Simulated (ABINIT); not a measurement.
# HoS (Fm-3m) in ABINIT: notebook

The runs below take HoS through single point, phonons, with PBEsol+U.

All numbers are computed with ABINIT 10.8.3 (patched build); they aren't measurements. Logs are shortened: lines on timing, memory, paths and dates and some standing lists are left out, and cuts for length are marked. The log counts tension as positive stress, the text compression.

## Step 1: The crystal as given

Symmetry: Fm-3m, No. 225, cubic system. Conventional cell: a = 5.465 Å, b = 5.465 Å, c = 5.465 Å, α = 90.00°, β = 90.00°, γ = 90.00°. Ho (site symmetry m-3m) is surrounded by 6 S at 2.73 Å. S (site symmetry m-3m) has 6 Ho at 2.73 Å as nearest neighbours.

## Step 2: Single point, PBEsol+U, collinear spin, ferromagnetic start

Contents of run.abi:

```
# Pseudopotentials
pp_dirpath "./"
pseudos "Ho.GGA_PBE-dft.xml, S.GGA_PBE-dft.xml"

# Structure
acell 3*1.0 Angstrom
rprim
     0.0000000000     2.7325000000     2.7325000000
     2.7325000000     0.0000000000     2.7325000000
     2.7325000000     2.7325000000     0.0000000000
ntypat 2
znucl 67 16
natom 2
typat 1 2
xred
     0.0000000000     0.0000000000     0.0000000000
     0.5000000000     0.5000000000     0.5000000000

# Plane-wave basis
ecut 15.4
pawecutdg 30.8
pawxcdev 0

# k points
kptopt 1
ngkpt 6 6 6
nshiftk 1
shiftk 0.0 0.0 0.0

# Exchange and correlation
ixc -116133

# Bands and occupations
nband 22
occopt 3
tsmear 0.05 eV

# Spin
nsppol 2
spinat
     0.0000000000     0.0000000000     4.0000000000
     0.0000000000     0.0000000000     0.0000000000

# DFT+U
usepawu 1
lpawu 3 -1
upawu 4.0 0.0 eV
jpawu 0.5 0.0 eV

# SCF cycle
nstep 100
tolvrs 1.0e-9

# Output
iomode 3
prtwf 0
prteig 0
prtebands 0
enunit 2
prtden 1
prtvha 1
prtvclmb 1
prtpot 1
```

Potentials or basis: unnamed-code PAW PBE default generated set, frozen core.

On the command line:

```
$ abinit run.abi > log 2>&1
```

run.abo:

```text
[... set-up lines left out ...]
 ETOT  1  -176.83025426761    -1.768E+02 7.905E+00 3.583E+02 1.860E+00 1.860E+00
 ETOT  2  -191.72393962135    -1.489E+01 2.429E+00 1.735E+03 8.862E-01 9.742E-01
 ETOT  3  -183.54362953409     8.180E+00 6.943E-01 8.798E+02 1.042E+00 3.469E-01
 ETOT  4  -182.89566507589     6.480E-01 4.912E-01 7.500E+02 3.467E-01 6.935E-01
 ETOT  5  -181.40679340244     1.489E+00 3.354E-01 8.523E+01 3.647E+00 3.504E+00
 ETOT  6  -181.65138806009    -2.446E-01 3.842E-01 2.952E+01 3.565E-01 3.147E+00
 ETOT  7  -181.78882658627    -1.374E-01 3.026E-01 4.200E+01 3.041E-01 2.843E+00
 ETOT  8  -181.68304868563     1.058E-01 2.374E-01 3.510E+01 1.677E-01 3.011E+00
 ETOT  9  -181.84164213270    -1.586E-01 3.181E-01 2.854E+01 7.809E-01 3.792E+00
 ETOT 10  -182.49746806906    -6.558E-01 9.959E-01 1.189E+03 1.062E+00 4.853E+00
 ETOT 11  -182.18775123559     3.097E-01 6.839E-02 3.912E+02 1.237E-01 4.967E+00
 ETOT 12  -181.91837391770     2.694E-01 5.807E-01 2.450E+01 9.834E-01 3.984E+00
 ETOT 13  -181.96577975114    -4.741E-02 1.921E-01 2.730E+01 1.941E-02 3.964E+00
 ETOT 14  -181.91258283021     5.320E-02 1.991E-01 1.319E+01 6.614E-01 3.303E+00
 ETOT 15  -181.93966597204    -2.708E-02 3.323E-02 3.947E+01 2.972E-01 3.006E+00
 ETOT 16  -181.93285708886     6.809E-03 2.067E-02 2.808E+01 8.295E-02 3.089E+00
 ETOT 17  -181.93267855665     1.785E-04 2.431E-02 2.814E+01 1.937E-03 3.087E+00
 ETOT 18  -181.92298940617     9.689E-03 7.867E-03 2.115E+01 4.822E-02 3.135E+00
 ETOT 19  -181.92636984309    -3.380E-03 2.264E-01 1.186E+01 8.533E-01 3.988E+00
 ETOT 20  -181.96898551856    -4.262E-02 2.172E-02 2.168E+01 2.561E-02 3.999E+00
 ETOT 21  -181.94159217396     2.739E-02 4.969E-02 8.530E+00 1.824E-02 3.981E+00
 ETOT 22  -181.94429763920    -2.705E-03 2.025E-02 9.819E+00 3.145E-03 3.984E+00
 ETOT 23  -181.93492156257     9.376E-03 1.145E-02 5.242E+00 1.667E-02 3.968E+00
 ETOT 24  -181.92809322238     6.828E-03 2.361E-02 8.834E-01 8.594E-02 3.882E+00
 ETOT 25  -181.92903240280    -9.392E-04 1.036E-02 1.605E+00 4.442E-03 3.886E+00
 ETOT 26  -181.92943967402    -4.073E-04 2.002E-02 2.700E-01 5.377E-02 3.832E+00
 ETOT 27  -181.92999812723    -5.585E-04 7.997E-03 1.034E-01 1.388E-02 3.846E+00
 ETOT 28  -181.92989125254     1.069E-04 1.226E-02 2.142E-01 8.434E-02 3.762E+00
 ETOT 29  -181.92996301342    -7.176E-05 5.291E-03 4.968E-02 4.585E-02 3.808E+00
 ETOT 30  -181.92981597080     1.470E-04 4.050E-03 2.992E-01 6.712E-02 3.741E+00
 ETOT 31  -181.92958557338     2.304E-04 1.937E-03 1.907E-03 4.608E-02 3.787E+00
 ETOT 32  -181.92963945194    -5.388E-05 1.847E-03 5.191E-03 1.314E-02 3.800E+00
 ETOT 33  -181.92963819443     1.258E-06 1.156E-03 2.565E-03 3.482E-03 3.796E+00
 ETOT 34  -181.92963792229     2.721E-07 1.423E-03 1.360E-03 2.904E-03 3.793E+00
 ETOT 35  -181.92963648326     1.439E-06 8.681E-04 5.536E-06 5.398E-03 3.788E+00
 ETOT 36  -181.92963666206    -1.788E-07 1.142E-03 4.035E-06 1.801E-04 3.788E+00
 ETOT 37  -181.92963665882     3.243E-09 8.388E-04 2.239E-06 9.906E-05 3.788E+00
 ETOT 38  -181.92963665565     3.167E-09 1.013E-03 1.190E-06 5.524E-05 3.788E+00
 ETOT 39  -181.92963665628    -6.223E-10 1.349E-03 1.002E-06 2.827E-05 3.788E+00
 ETOT 40  -181.92963665410     2.179E-09 1.552E-03 9.399E-08 8.920E-05 3.788E+00
 ETOT 41  -181.92963665466    -5.628E-10 2.045E-03 3.131E-07 2.517E-05 3.788E+00
 ETOT 42  -181.92963665449     1.671E-10 2.290E-03 6.736E-08 3.391E-05 3.788E+00
 ETOT 43  -181.92963665445     4.300E-11 2.984E-03 1.253E-08 1.310E-05 3.788E+00
 ETOT 44  -181.92963665443     1.828E-11 3.207E-03 9.394E-11 1.648E-05 3.788E+00

 At SCF step   44       nres2   =  9.39E-11 < tolvrs=  1.00E-09 =>converged.

 Cartesian components of stress tensor (hartree/bohr^3)
  sigma(1 1)=  3.23311510E-05  sigma(3 2)=  0.00000000E+00
  sigma(2 2)=  3.23311510E-05  sigma(3 1)=  0.00000000E+00
  sigma(3 3)=  3.23311510E-05  sigma(2 1)=  0.00000000E+00

--- !ResultsGS
iteration_state: {dtset: 1, }
comment   : Summary of ground state results
lattice_vectors:
- [  0.0000000,   5.1636766,   5.1636766, ]
- [  5.1636766,   0.0000000,   5.1636766, ]
- [  5.1636766,   5.1636766,   0.0000000, ]
lattice_lengths: [   7.30254,    7.30254,    7.30254, ]
lattice_angles: [ 60.000,  60.000,  60.000, ] # degrees, (23, 13, 12)
lattice_volume:   2.7536397E+02
convergence: {deltae:  1.828E-11, res2:  9.394E-11, residm:  3.207E-03, diffor: null, }
etotal    :  -1.81929637E+02
entropy   :   0.00000000E+00
fermie    :   2.82463486E-01
cartesian_stress_tensor: # hartree/bohr^3
- [  3.23311510E-05,   0.00000000E+00,   0.00000000E+00, ]
- [  0.00000000E+00,   3.23311510E-05,   0.00000000E+00, ]
- [  0.00000000E+00,   0.00000000E+00,   3.23311510E-05, ]
pressure_GPa:  -9.5122E-01
xred      :
- [  0.0000E+00,   0.0000E+00,   0.0000E+00, Ho]
- [  5.0000E-01,   5.0000E-01,   5.0000E-01,  S]
cartesian_forces: # hartree/bohr
- [ -0.00000000E+00,  -0.00000000E+00,  -0.00000000E+00, ]
- [ -0.00000000E+00,  -0.00000000E+00,  -0.00000000E+00, ]
force_length_stats: {min:   0.00000000E+00, max:   0.00000000E+00, mean:   0.00000000E+00, }
...

 Integrated electronic and magnetization densities in atomic spheres:
 ------------------------------------------------------------------------------------------------------------
 Radius=ratsph(iatom), smearing ratsm=  0.0000. Diff(up-dn)=approximate z local magnetic moment.
    Atom    Radius    up_density   dn_density  Total(up+dn)  Diff(up-dn)
    1 Ho   2.63806    11.390744     7.603167     18.993911     3.787577
    2  S   2.49066     2.744376     2.760731      5.505108    -0.016355
 ------------------------------------------------------------------------------------------------------------
  Sum:                14.135120    10.363899     24.499019     3.771222
 Total magnetization (from the atomic spheres):                3.771222
 Total magnetization (exact up - dn):                          3.756504

 ---------- DFT+U DATA ---------------------------------------------------

 ====== For Atom     1, occupations for correlated orbitals. lpawu =   3

 Atom   1. Occ. for lpawu and for spin  1 =   6.95721
 Atom   1. Occ. for lpawu and for spin  2 =   3.21459
 => On atom   1,  local Mag. for lpawu is       -3.742611

 == Occupation matrix for correlated orbitals:

 Occupation matrix for spin  1
     0.99443    0.00000    0.00152    0.00000    0.00000    0.00000    0.00000
     0.00000    0.99297    0.00000    0.00000    0.00000    0.00000    0.00000
     0.00152    0.00000    0.99365    0.00000    0.00000    0.00000    0.00000
     0.00000    0.00000    0.00000    0.99561    0.00000    0.00000    0.00000
     0.00000    0.00000    0.00000    0.00000    0.99365    0.00000   -0.00152
     0.00000    0.00000    0.00000    0.00000    0.00000    0.99247    0.00000
     0.00000    0.00000    0.00000    0.00000   -0.00152    0.00000    0.99443

 Occupation matrix for spin  2
     0.42028    0.00000   -0.44183    0.00000    0.00000    0.00000    0.00000
     0.00000    0.00841    0.00000    0.00000    0.00000    0.00000    0.00000
    -0.44183    0.00000    0.64844    0.00000    0.00000    0.00000    0.00000
     0.00000    0.00000    0.00000    0.07804    0.00000    0.00000    0.00000
     0.00000    0.00000    0.00000    0.00000    0.64844    0.00000    0.44183
     0.00000    0.00000    0.00000    0.00000    0.00000    0.99069    0.00000
     0.00000    0.00000    0.00000    0.00000    0.44183    0.00000    0.42028

================================================================================

 ----iterations are completed or convergence reached----

 Mean square residual over all n,k,spin=   62.426E-07; max=  32.069E-04
 reduced coordinates (array xred) for    2 atoms
       0.000000000000      0.000000000000      0.000000000000
       0.500000000000      0.500000000000      0.500000000000
 rms dE/dt=  0.0000E+00; max dE/dt=  0.0000E+00; dE/dt below (all hartree)
    1       0.000000000000      0.000000000000      0.000000000000
    2       0.000000000000      0.000000000000      0.000000000000

 cartesian coordinates (angstrom) at end:
    1      0.00000000000000     0.00000000000000     0.00000000000000
    2      2.73250000000000     2.73250000000000     2.73250000000000

 cartesian forces (hartree/bohr) at end:
    1     -0.00000000000000    -0.00000000000000    -0.00000000000000
    2     -0.00000000000000    -0.00000000000000    -0.00000000000000
 frms,max,avg= 0.0000000E+00 0.0000000E+00   0.000E+00  0.000E+00  0.000E+00 h/b

 cartesian forces (eV/Angstrom) at end:
    1     -0.00000000000000    -0.00000000000000    -0.00000000000000
    2     -0.00000000000000    -0.00000000000000    -0.00000000000000
 frms,max,avg= 0.0000000E+00 0.0000000E+00   0.000E+00  0.000E+00  0.000E+00 e/A
 length scales=  1.889726125908  1.889726125908  1.889726125908 bohr
              =  1.000000000000  1.000000000000  1.000000000000 angstroms
 Fermi (or HOMO) energy (hartree) =   0.28246   Average Vxc (hartree)=  -0.40530
 Magnetization (Bohr magneton)=  3.75649833E+00
 Total spin up =  1.53782492E+01   Total spin down =  1.16217508E+01
 Eigenvalues (hartree) for nkpt=  16  k points, SPIN UP:
 kpt#   1, nband= 22, wtk=  0.00463, kpt=  0.0000  0.0000  0.0000 (reduced coord)
  -1.53585   -0.60854   -0.60854   -0.60854   -0.27159    0.02388    0.02388    0.02388
   0.03258    0.07833    0.07833    0.07833    0.17288    0.17288    0.17288    0.28726
   0.28726    0.28726    0.31970    0.31970    0.32783    0.54722
      occupation numbers for kpt#   1
   1.00000    1.00000    1.00000    1.00000    1.00000    1.00000    1.00000    1.00000
   1.00000    1.00000    1.00000    1.00000    1.00000    1.00000    1.00000    0.06840
   0.06840    0.06840    0.00000    0.00000    0.00000    0.00000
 prteigrs : prtvol=0 or 1, do not print more k-points.

 Eigenvalues (hartree) for nkpt=  16  k points, SPIN DOWN:
 kpt#   1, nband= 22, wtk=  0.00463, kpt=  0.0000  0.0000  0.0000 (reduced coord)
  -1.47626   -0.56587   -0.56587   -0.56587   -0.27095    0.13058    0.13058    0.13058
   0.15800    0.15800    0.15800    0.29470    0.29470    0.29470    0.30738    0.30738
   0.30738    0.32622    0.33093    0.33167    0.33167    0.57024
      occupation numbers for kpt#   1
   1.00000    1.00000    1.00000    1.00000    1.00000    1.00000    1.00000    1.00000
   1.00000    1.00000    1.00000    0.00128    0.00128    0.00128    0.00000    0.00000
   0.00000    0.00000    0.00000    0.00000    0.00000    0.00000
 prteigrs : prtvol=0 or 1, do not print more k-points.

 Fermi (or HOMO) energy (eV) =   7.68622   Average Vxc (eV)= -11.02866
 Eigenvalues (   eV  ) for nkpt=  16  k points, SPIN UP:
 kpt#   1, nband= 22, wtk=  0.00463, kpt=  0.0000  0.0000  0.0000 (reduced coord)
 -41.79248  -16.55912  -16.55912  -16.55912   -7.39025    0.64969    0.64969    0.64969
   0.88667    2.13137    2.13137    2.13137    4.70427    4.70427    4.70427    7.81680
   7.81680    7.81680    8.69954    8.69954    8.92078   14.89051
 prteigrs : prtvol=0 or 1, do not print more k-points.

 Eigenvalues (   eV  ) for nkpt=  16  k points, SPIN DOWN:
 kpt#   1, nband= 22, wtk=  0.00463, kpt=  0.0000  0.0000  0.0000 (reduced coord)
 -40.17117  -15.39814  -15.39814  -15.39814   -7.37284    3.55326    3.55326    3.55326
   4.29936    4.29936    4.29936    8.01918    8.01918    8.01918    8.36431    8.36431
   8.36431    8.87697    9.00509    9.02507    9.02507   15.51695
 prteigrs : prtvol=0 or 1, do not print more k-points.

--- !EnergyTerms
iteration_state     : {dtset: 1, }
comment             : Components of total free energy in Hartree
kinetic             :  1.78366896963143E+01
hartree             :  6.11119780198916E+01
xc                  : -1.07930524300391E+01
Ewald energy        : -1.19178255553491E+02
psp_core            :  6.61836617662674E+00
local_psp           : -1.49239542169932E+02
PAW spherical_terms :  1.17149657526107E+01
internal            : -1.81928850508018E+02
'-kT*entropy'       : -7.80585325901376E-04
total_energy        : -1.81929631093344E+02
total_energy_eV     : -4.95055746126982E+03
...

--- !EnergyTermsDC
iteration_state     : {dtset: 1, }
comment             : '"Double-counting" decomposition of free energy'
band_energy         : -5.46215899758843E+00
Ewald energy        : -1.19178255553491E+02
psp_core            :  6.61836617662674E+00
xc_dc               : -6.02964587849666E+01
PAW spherical_terms : -3.61034890968684E+00
internal            : -1.81928856069106E+02
'-kT*entropy'       : -7.80585325901376E-04
total_energy_dc     : -1.81929636654432E+02
total_energy_dc_eV  : -4.95055761259473E+03
...

--- !EnergyTermsWithPAWCore
iteration_state     : {dtset: 1, }
comment             : 'Components of total free energy, including PAW core contributions'
Total energy        : -1.21789937287994E+04
Total energy DC     : -1.21789937343604E+04
Total energy (eV)   : -3.31407302441740E+05
Total energy DC (eV): -3.31407302593064E+05
...

 Cartesian components of stress tensor (hartree/bohr^3)
  sigma(1 1)=  3.23311510E-05  sigma(3 2)=  0.00000000E+00
  sigma(2 2)=  3.23311510E-05  sigma(3 1)=  0.00000000E+00
  sigma(3 3)=  3.23311510E-05  sigma(2 1)=  0.00000000E+00

-Cartesian components of stress tensor (GPa)         [Pressure= -9.5122E-01 GPa]
- sigma(1 1)=  9.51215302E-01  sigma(3 2)=  0.00000000E+00
- sigma(2 2)=  9.51215302E-01  sigma(3 1)=  0.00000000E+00
- sigma(3 3)=  9.51215302E-01  sigma(2 1)=  0.00000000E+00

== END DATASET(S) ==============================================================
================================================================================

 -outvars: echo values of variables after computation  --------
            acell      1.8897261259E+00  1.8897261259E+00  1.8897261259E+00 Bohr
           etotal     -1.8192963665E+02
            fcart     -0.0000000000E+00 -0.0000000000E+00 -0.0000000000E+00
                      -0.0000000000E+00 -0.0000000000E+00 -0.0000000000E+00
            rprim      0.0000000000E+00  2.7325000000E+00  2.7325000000E+00
                       2.7325000000E+00  0.0000000000E+00  2.7325000000E+00
                       2.7325000000E+00  2.7325000000E+00  0.0000000000E+00
           strten      3.2331150961E-05  3.2331150961E-05  3.2331150961E-05
                       0.0000000000E+00  0.0000000000E+00  0.0000000000E+00
           xangst      0.0000000000E+00  0.0000000000E+00  0.0000000000E+00
                       2.7325000000E+00  2.7325000000E+00  2.7325000000E+00
             xred      0.0000000000E+00  0.0000000000E+00  0.0000000000E+00
                       5.0000000000E-01  5.0000000000E-01  5.0000000000E-01
 Calculation completed.
```

Run time: 5.4 min. Hardware: 1 thread of Arm Neoverse V1, shared host; peak memory 0.39 GiB.

Results:

| Item | Value |
| --- | --- |
| Free energy | -4950.5576 eV |
| Pressure | -1.0 GPa |
| Band gap on the k mesh | none (metal or under the smearing width) |
| Net moment | 3.76 μB per cell |
| Site moments | Ho +3.79; S -0.02 μB |
| Valence electrons inside the program's atomic spheres | Ho 18.99; S 5.51 |

Eigenvalues of the final occupation matrices:
| site | spin | trace | eigenvalues |
| --- | --- | --- | --- |
| atom 1 | 1 | 6.96 | 0.99 0.99 0.99 0.99 1.00 1.00 1.00 |
| atom 1 | 2 | 3.21 | 0.01 0.08 0.08 0.08 0.99 0.99 0.99 |

Caveat: the magnetic or orbital state may not be the lowest; the PAW data sets were made with another functional, which shifts forces and pressure a little; spin-orbit coupling is left out, which moves the levels of the heavy elements.

[end of part 1 of 2]
